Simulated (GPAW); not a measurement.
Crystal: MnI2.

```
I Mn
1.0
     4.16000    0.00000    0.00000
    -2.08000    3.60267    0.00000
     0.00000    0.00000    6.82000
I Mn
2 1
Direct
  0.66667 0.33333 0.75000
  0.33333 0.66667 0.25000
  0.00000 0.00000 0.00000
```

Base run:

| Quantity | Value |
| --- | --- |
| Program | GPAW 26.7.0 |
| Functional | PBEsol |
| Potentials or basis | PAW data sets generated in the run's folder for this functional |
| Cutoff | 600 eV |
| Basis | pw |
| k mesh | 6 × 6 × 3 |
| Occupations | fermi-dirac, width 0.05 eV |
| Spin | collinear spin, ferromagnetic start |
| Starting moments | [0.0, 0.0, 4.0] μB |
| Hubbard terms | Mn d U = 1 eV |

Its results: band gap on the k mesh 1.59 eV, indirect (least direct gap 1.71 eV); pressure -2.0 GPa; net moment 5.00 μB per cell; site moments I +0.06; Mn +4.35 μB; largest force 0.450 eV/Å.

After a change of settings the same cell gave: band gap on the k mesh 2.37 eV, indirect (least direct gap 2.50 eV); pressure -1.2 GPa; net moment 5.00 μB per cell; site moments I +0.04; Mn +4.46 μB; largest force 0.328 eV/Å. Which change was it?
A. k mesh from 6 × 6 × 3 to 7 × 7 × 4; hubbard terms from Mn d U = 1 eV to none
B. hubbard terms from Mn d U = 1 eV to Mn d U = 3 eV
C. hubbard terms from Mn d U = 1 eV to Mn d U = 8 eV
D. hubbard terms from Mn d U = 1 eV to none

B.

Caveats: spin-orbit coupling is left out, which moves the levels of the heavy elements; the cell's inner coordinates are idealised or old, which leaves forces on the atoms; this functional lacks dispersion, which binds the layers, so the pressure and a relaxed spacing across them are unreliable.

Not every run made on this cell is shown here.

Wall times with 3 atoms in the input: PBEsol single point, 81 s on one thread of Arm Neoverse V2; PBEsol band structure, 3.9 min on one thread of Arm Neoverse V1; PBEsol+U band structure (6 runs), 3.9 to 4 min each on one thread of Arm Neoverse V1. Each time covers all that its run computed. The hosts were shared with other jobs, which can slow a run.
